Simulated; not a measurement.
## AlHO2 — O-17 NMR of the central transition

Cell: a computed structure from the Materials Project (it need not be an observed phase), taken as it stands.

```cif
data_AlHO2
_symmetry_space_group_name_H-M 'Pnma'
_symmetry_Int_Tables_number 62
_cell_length_a 8.4003
_cell_length_b 2.8444
_cell_length_c 4.8698
_cell_angle_alpha 90.000
_cell_angle_beta 90.000
_cell_angle_gamma 90.000
loop_
_atom_site_label
_atom_site_type_symbol
_atom_site_symmetry_multiplicity
_atom_site_Wyckoff_symbol
_atom_site_fract_x
_atom_site_fract_y
_atom_site_fract_z
Al Al 4 c 0.6473 0.2500 0.3885
H H 4 c 0.9240 0.7500 0.3663
O9 O 4 c 0.0011 0.7500 0.2095
O13 O 4 c 0.2603 0.7500 0.9572
```

One atom of each set is listed.

Method: Kohn–Sham DFT, PBE, plane waves and PAW (field gradients read without the response of the frozen cores, which leaves them typically 4 to 6 % off), scalar-relativistic, 420 eV cutoff, Γ-centred 3×7×4 k-points, Fermi–Dirac smearing 0.02 eV.

O-17 has I = 5/2 and Q = -25.58 mb (Pyykkö 2018); at 23.5 T its Larmor frequency is ν₀ = 135.7 MHz. Only the quadrupole interaction is simulated: positions count from each site's isotropic chemical shift, and J coupling is left out, as are shift anisotropy and dipolar coupling, which fast spinning averages.

Task: Simulate the second-order pattern (fast magic-angle spinning, Gaussian broadening 0.02 kHz) of site O13 (3 Al at 1.85–1.87 Å; also 3 H at 1.62–2.63 Å).

Result: The calculation gives C_Q = 2.02 MHz and η = 0.56, so ν_Q = 0.302 MHz and the centre of gravity lies at -1.46 ppm (-0.198 kHz).

offset (kHz), height and a bar:
```
  -0.4965          0 
  -0.4800          2 #
  -0.4634          7 ##
  -0.4469          9 ###
  -0.4304          9 ###
  -0.4139          9 ###
  -0.3974         11 ###
  -0.3808         21 ######
  -0.3643         28 ########
  -0.3478         30 #########
  -0.3313         32 ##########
  -0.3148         35 ##########
  -0.2983         39 ############
  -0.2817         46 ##############
  -0.2652         76 #######################
  -0.2487        100 ##############################
  -0.2322         80 ########################
  -0.2157         72 ######################
  -0.1991         71 #####################
  -0.1826         75 #######################
  -0.1661         89 ###########################
  -0.1496         91 ###########################
  -0.1331         72 #####################
  -0.1165         61 ##################
  -0.1000         54 ################
  -0.0835         50 ###############
  -0.0670         46 ##############
  -0.0505         43 #############
  -0.0340         40 ############
  -0.0174         27 ########
  -0.0009          4 #
   0.0156          0
```

At O13 V_zz stands upright on the plane through its three neighbours (within 1°).

At this cell the PBE pressure is 8 GPa, so with PBE the cell would grow if it were relaxed. The entry's cell may itself be off. The largest force is 0.3 eV/Å, so the atoms aren't at the calculated equilibrium and relaxing them would move these values.

Timing: the run behind this (16 atoms in its input) took 2.8 s of wall time on one thread of AMD EPYC 9R45 (Zen 5), with a peak memory of 0.47 GiB. Launch command: `dft run input.yaml --threads 1 --pin off --max-ram 3072MiB --backend cpu --events-out ev --progress --plain --runs-dir out`. The host was shared, and the program was a development build.
